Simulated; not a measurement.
A 5-atom cell of BiPbO₂Br (I4mm) from a materials database, relaxed with r2SCAN+rVV10, was run in a plane-wave code under altered settings. All numbers are computed, without spin polarisation but where a row says otherwise.

```
Bi Pb Br O
1.0
    -1.97821    1.97821    6.44875
     1.97821   -1.97821    6.44875
     1.97821    1.97821   -6.44875
Bi Pb Br O
1 1 1 2
Direct
  0.34147 0.34147 0.00000
  0.65275 0.65275 0.00000
  0.99188 0.99188 0.00000
  0.75695 0.25695 0.50000
  0.25695 0.75695 0.50000
```

The base run's other keys:
```yaml
kpoints:
  mp_grid: { grid: [4, 4, 4] }
hamiltonian:
  xc: hse06
scf:
  occupations: { method: fixed }
  n_extra_bands: 5
```

It takes 18 iterations with 1977 plane waves at 420 eV and 13 k points, and leaves a mean stress of +0.64 GPa. The gap over this mesh is 2.734 eV. It ran on 4 threads of Intel(R) Xeon(R) Processor @ 2.50GHz (Skylake/Cascade Lake), with other jobs on the host.

Outcomes, with energy and stress as changes against the base:
```
                                     setting    outcome  ΔF (meV/atom)  Δ mean stress (GPa)  gap on the mesh (eV)  iterations  wall time
PBE hybrid, exx coeff 0.05, omega 0.2078 1/Å  converged              –                 +2.6                 2.039          12       69 s
              scf.occupations: gaussian 0.05  converged            0.0                  0.0                 2.734          18       84 s
```
A dash marks a value that wasn't obtained or can't be compared. Stress is positive in compression. The base took 100 s.

- PBE hybrid, exx coeff 0.05, omega 0.2078 1/Å. That is 5 % exact exchange, screened with ω = 0.2078 1/Å, against HSE06's 25 % screened at 0.208 1/Å. The mean stress moves by +2.6 GPa and the gap on the mesh by -0.695 eV (to 2.039). Totals of different functionals aren't comparable.

Within 1 meV an atom, 0.1 GPa and 0.005 eV of the base stay: scf.occupations: gaussian 0.05.

Spin-orbit coupling is left out; in compounds of Pb, Bi, Tl or Hg it can lower a gap by up to about 1 eV, split its edges or invert the bands.

The program warns that its thresholds are loose for a hybrid's stress.
